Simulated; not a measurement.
What moves the pressure of YbO?

```yaml
crystal:
  lattice:
    - [0.00000, 2.37453, 2.37453]
    - [2.37453, 0.00000, 2.37453]
    - [2.37453, 2.37453, 0.00000]
  atoms:
    - { symbol: Yb, position: [0.00000, 0.00000, 0.00000] }
    - { symbol: O, position: [0.50000, 0.50000, 0.50000] }
```

Atom numbers follow the list: Yb1, O2.

The cell is the one relaxed in the Materials Project (mp-1216), not relaxed further here; entries there can be hypothetical.

Semilocal functionals without a Hubbard term describe localised f shells poorly; where the shell is localised, the real material differs.

Level of theory: DFT, LDA, all-electron LAPW, scalar-relativistic.

Settings: a Γ-centred 10×10×10 k mesh, Fermi–Dirac smearing of 0.01 eV, basis error target 0.5 meV/atom, no spin polarisation.

Spin–orbit coupling is off unless a change turns it on.

In this reference run the pressure is -7.2 GPa (positive in compression). Each change below is made alone, on the same k mesh, with fractional coordinates held unless an atom is moved; x, y and z are the Cartesian axes.

Task: Order the changes by the shift of the pressure, most negative first.
A. equal xy, yz and zx engineering shear strains of +2 %
B. z strained by -4 % at fixed volume
C. volume scaled by 1.025
D. volume scaled by 0.975

Result: C (-2.7 GPa), A (0.0 GPa), B (+1.4 GPa), D (+3.1 GPa).

Timing: 5 timed runs behind this (inputs of 2 atoms) took 12 to 62 s of wall time each (median 14 s), on one thread of Arm Neoverse V1 (where recorded). Launch command of the longest: `dft run input.yaml --threads 1 --pin off --max-ram 3072MiB --backend cpu --events-out ev --progress --plain --runs-dir out`. Some hosts were shared, so the times are rough. The program was a development build.
